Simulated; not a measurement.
Input file:

```yaml
crystal:
  lattice:
    - [4.611194, 0.0, 0.0]
    - [0.0, 4.611194, 0.0]
    - [0.0, 0.0, 4.611194]
  atoms:
    - { symbol: Sc, position: [0.0, 0.0, 0.0] }
    - { symbol: In, position: [0.0, 0.5, 0.5] }
    - { symbol: In, position: [0.5, 0.0, 0.5] }
    - { symbol: In, position: [0.5, 0.5, 0.0] }
basis:
  ecutwfc: 420
kpoints:
  mp_grid: { grid: [10, 10, 10] }
hamiltonian:
  xc: pbesol
scf:
  occupations: { method: gaussian, width: 0.1 }
output:
  forces: true
  stress: true
  eigenvalues: true
```

Launched with
```bash
dft run input.yaml --threads 1 --pin off --max-ram 1331MiB --backend cpu --events-out ev --progress --plain --runs-dir out
```

All numbers below come from an electronic-structure code, DFT PBEsol, scalar-relativistic, plane waves, PAW.

Part of what the program printed, abridged (iterations and final results):

```
SCF iter   1: F=—  HF=-18688.904552 eV  |F-HF|=—  |Δ(HF+E_count)|=         —  Δρ=4.13e-3  dr2=1.67e-2  ethr=1.77e-3  ⟨swp⟩=6.0  Hψ=7245  notcnv=0
SCF iter   2: F=—  HF=-18688.899445 eV  |F-HF|=—  |Δ(HF+E_count)|=   5.11e-3  Δρ=1.53e-3  dr2=3.79e-3  ethr=3.35e-5  ⟨swp⟩=3.0  Hψ=3748  notcnv=0  defer=14
SCF iter   3: F=—  HF=-18688.898497 eV  |F-HF|=—  |Δ(HF+E_count)|=   9.48e-4  Δρ=6.58e-4  dr2=9.98e-4  ethr=7.59e-6  ⟨swp⟩=2.5  Hψ=2858  notcnv=0  defer=14
SCF iter   4: F=—  HF=-18688.898218 eV  |F-HF|=—  |Δ(HF+E_count)|=   2.79e-4  Δρ=2.24e-4  dr2=1.37e-4  ethr=2.00e-6  ⟨swp⟩=2.0  Hψ=1994  notcnv=0  defer=14
SCF iter   5: F=—  HF=-18688.898185 eV  |F-HF|=—  |Δ(HF+E_count)|=   3.33e-5  Δρ=5.66e-5  dr2=3.51e-6  ethr=2.74e-7  ⟨swp⟩=2.0  Hψ=1996  notcnv=0  defer=14
SCF iter   6: F=—  HF=-18688.898121 eV  |F-HF|=—  |Δ(HF+E_count)|=   6.42e-5  Δρ=1.33e-5  dr2=1.98e-7  ethr=7.03e-9  ⟨swp⟩=2.0  Hψ=3053  notcnv=0  defer=14
SCF iter   7: F=-18688.898121 eV  HF=-18688.898121 eV  |F-HF|=1.96e-9  |Δ(HF+E_count)|=  2.66e-10  Δρ=2.72e-6  dr2=1.13e-8  ethr=2.00e-10  ⟨swp⟩=6.6  Hψ=5849  notcnv=0
SCF 1 converged in 7 iterations: F = -18688.898121 eV  dr2 = 1.13e-8
SCF converged after 7 iterations
Free energy (F): -18688.898121 eV
Harris-Foulkes:  -18688.898121 eV  (|F-HF|=1.96e-9)
Internal energy: -18688.887265 eV  (E = F + TS)
E sigma→0 (E₀):  -18688.892693 eV
Entropy (-TS):   -0.010855 eV (-2.714 meV/atom)
Fermi energy:    10.677166 eV
--- Per-component energies (eV) ---
  E_band       = -214.072676
  E_kinetic    = 987.239023
  E_local      = -3967.423442  (includes V_loc(G=0)·N_el)
  E_nonlocal   = 1186.480869
  E_hartree    = 1513.632460
  E_xc         = -744.769332
  E_vxc        = -429.276798  (∫ρ·V_xc dr)
  E_paw        = -13180.129098  (= ΣΔE_a)
  E_vpaw       = -1018.354520  (= ΣTr[D̂ρ^β])
  E_aug_tail   = 0.000088  (compensation charges beyond the density's cutoff)
  E_ewald      = -4484.754566
  E_core_change = 0.836733  (= ΣΔE_core)
  E_smearing   = -0.010855  (= −TS)
--- Forces (eV/Å), atoms counted from 1 ---
  atom   1  Sc     0.00000000     0.00000000     0.00000000
  atom   2  In     0.00000000     0.00000000     0.00000000
  atom   3  In     0.00000000     0.00000000     0.00000000
  atom   4  In     0.00000000     0.00000000     0.00000000
--- Stress (GPa, compression-positive) ---
       -5.469200       0.000000       0.000000
        0.000000      -5.469200       0.000000
        0.000000       0.000000      -5.469200
  P = ⅓ Tr σ = -5.4692 GPa (-54.692 kbar)
--- Band table (eV; the first three rows and the last of 56) ---
  k-point 0: bands = ["-39.2617", "-17.9765", "-17.9765", "-17.9765", "-4.0949", "-4.0826", "-4.0826", "-4.0826", "-3.8835", "-3.8835", "-3.7278", "-3.7278", "-3.7278", "-3.6553", "-3.6553", "-3.4976", "-3.4791", "-3.4791", "-3.4791", "1.3760", "8.0671", "8.0671", "8.9324", "8.9324", "8.9324", "11.8962", "11.8962", "11.8962", "12.8709", "13.0416"]
  k-point 1: bands = ["-39.2616", "-17.9771", "-17.9765", "-17.9765", "-4.0847", "-4.0799", "-4.0700", "-4.0700", "-3.8810", "-3.8743", "-3.7305", "-3.7277", "-3.7277", "-3.6630", "-3.6550", "-3.5047", "-3.4951", "-3.4951", "-3.4791", "1.4509", "7.3002", "8.1263", "8.9782", "8.9782", "9.5548", "11.8534", "11.8534", "11.8978", "12.6742", "12.9902"]
  k-point 2: bands = ["-39.2616", "-17.9787", "-17.9765", "-17.9765", "-4.0727", "-4.0558", "-4.0332", "-4.0332", "-3.8743", "-3.8485", "-3.7377", "-3.7277", "-3.7277", "-3.6857", "-3.6545", "-3.5403", "-3.5403", "-3.5253", "-3.4791", "1.6746", "6.2131", "8.3042", "9.1010", "9.1010", "10.2679", "11.7703", "11.7703", "11.9021", "11.9181", "13.0257"]
  k-point 55: bands = ["-39.2612", "-17.9809", "-17.9809", "-17.9809", "-3.9684", "-3.9684", "-3.9684", "-3.9537", "-3.8856", "-3.8856", "-3.8856", "-3.7156", "-3.7156", "-3.7156", "-3.6732", "-3.6732", "-3.5073", "-3.5073", "-3.5073", "5.9230", "5.9230", "5.9230", "6.9882", "7.9561", "7.9561", "7.9561", "11.6956", "12.3344", "12.3344", "13.0872"]
```

Self-consistency was reached.

Time and hardware: the PBEsol single point behind this (4 atoms in its input) took 28 s on one thread (processor not recorded). The program was a development build.
